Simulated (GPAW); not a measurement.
## Cu in GPAW: the effect of repeat units in the slab

Slab: Cu, a slab with vacuum.

```
Cu
1.0
     2.53076    0.00000    0.00000
    -1.26538    2.19171    0.00000
     0.00000    0.00000   23.26181
Cu
5
Direct
  0.00000 0.00000 0.32242
  0.33333 0.66667 0.41121
  0.00000 0.00000 0.50000
  0.66667 0.33333 0.58879
  0.00000 0.00000 0.67758
```

The slab is cut from a database's or a generator's crystal, which needn't be the stable form of the element.

| Quantity | Value |
| --- | --- |
| Program | GPAW 26.7.0 |
| Functional | PBE |
| Potentials or basis | GPAW PAW data sets (gpaw-data 1.2.1) |
| Cutoff | 450 eV |
| Basis | pw |
| k mesh | 12 × 12 × 1 |
| Occupations | fermi-dirac, width 0.05 eV |
| Spin | no spin polarisation |
| Task of each run | relaxation of the atoms |

The series moves repeat units in the slab from these settings.

```csv
repeat units in the slab,work function bottom (eV),energy per atom (eV/atom),dipole z (e·Å),work function top (eV)
2,4.834,-3.186,2e-05,4.834
3,4.86,-3.311,0,4.86
4,4.794,-3.397,-0.0001,4.792
5,?,?,?,?
```

Task: What does the run at 5 give?

Result: Work function bottom (eV) 4.827; energy per atom (eV/atom) -3.433; dipole z (e·Å) -0.00013; work function top (eV) 4.827.

Worked out: The work function bottom follows no smooth curve through the other rows. A straight line through the other rows of the energy per atom, of slope -0.105 eV/atom per unit of repeat units in the slab, extrapolates to -3.51 eV/atom, against the run's -3.43. A straight line through the other rows of the dipole z, of slope -6e-05 e·Å per unit of repeat units in the slab, extrapolates to -0.00015 e·Å, against the run's -0.00013.

The cleavage energy from the series is 1.30 J/m².

Caveat: the real-space grid changes only in steps as the cell moves.

The GPAW run behind this (5 atoms in its input) took 14 min of wall time on one thread of Arm Neoverse V2. The host was shared with other jobs.
